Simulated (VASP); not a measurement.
The system is HfGe2.

```
CELL_PARAMETERS angstrom
1.90770 -7.50200 0.00000
1.90770 7.50200 0.00000
0.00000 0.00000 3.77980
ATOMIC_POSITIONS crystal
Hf 0.89400 0.10600 0.75000
Hf 0.10600 0.89400 0.25000
Ge 0.25000 0.75000 0.75000
Ge 0.75000 0.25000 0.25000
Ge 0.55900 0.44100 0.75000
Ge 0.44100 0.55900 0.25000
```

* Program: VASP 6.6.1
* Task: relaxation of cell and atoms
* Functional: PBE
* Potentials or basis: VASP PAW PBE potentials, release 64 (Hf_pv, Ge_d)
* Cutoff: 520 eV
* k mesh: 8 × 8 × 8
* Occupations: gaussian, width 0.1 eV
* Spin: no spin polarisation

At the start: pressure 0.8 GPa; volume 18.03 Å³/atom.

Task: Where does the relaxation end?

Result: Over 11 steps the energy falls by 2.2 meV/atom and the volume is 18.11 Å³/atom (+0.4 %); space group Cmcm (No. 63, to 0.05 Å).

Step by step:
```
step  energy change (eV)  largest force (eV/Å)  pressure (GPa)  volume (Å³)
   1              0.0000                0.2602            0.81       108.19
   2             -0.0059                0.1444           -0.70       109.63
   3             -0.0062                0.1625           -0.59       109.39
   4             -0.0110                0.0611           -0.32       108.99
   5             -0.0118                0.0289            0.04       108.62
   6             -0.0119                0.0088            0.04       108.71
   7             -0.0130                0.0125           -0.02       108.68
   8             -0.0131                0.0173           -0.02       108.68
   9             -0.0131                0.0195           -0.01       108.67
  10             -0.0131                0.0189            0.00       108.68
  11             -0.0132                0.0064            0.02       108.67
```

Final structure:
```yaml
crystal:
  lattice:
    - [1.91448, -7.47169, 0.00000]
    - [1.91448, 7.47169, 0.00000]
    - [0.00000, 0.00000, 3.79855]
  atoms:
    - { symbol: Hf, position: [0.89533, 0.10467, 0.75000] }
    - { symbol: Hf, position: [0.10467, 0.89533, 0.25000] }
    - { symbol: Ge, position: [0.25013, 0.74987, 0.75000] }
    - { symbol: Ge, position: [0.74987, 0.25013, 0.25000] }
    - { symbol: Ge, position: [0.56142, 0.43858, 0.75000] }
    - { symbol: Ge, position: [0.43858, 0.56142, 0.25000] }
```

The PBE cell relaxation behind this (6 atoms in its input) took 15 min on 4 MPI ranks of AMD EPYC 7R13 (Zen 3). Launch command: `mpirun -np 4 vasp_std > vasp.out`. The host was shared, so the time is rough.
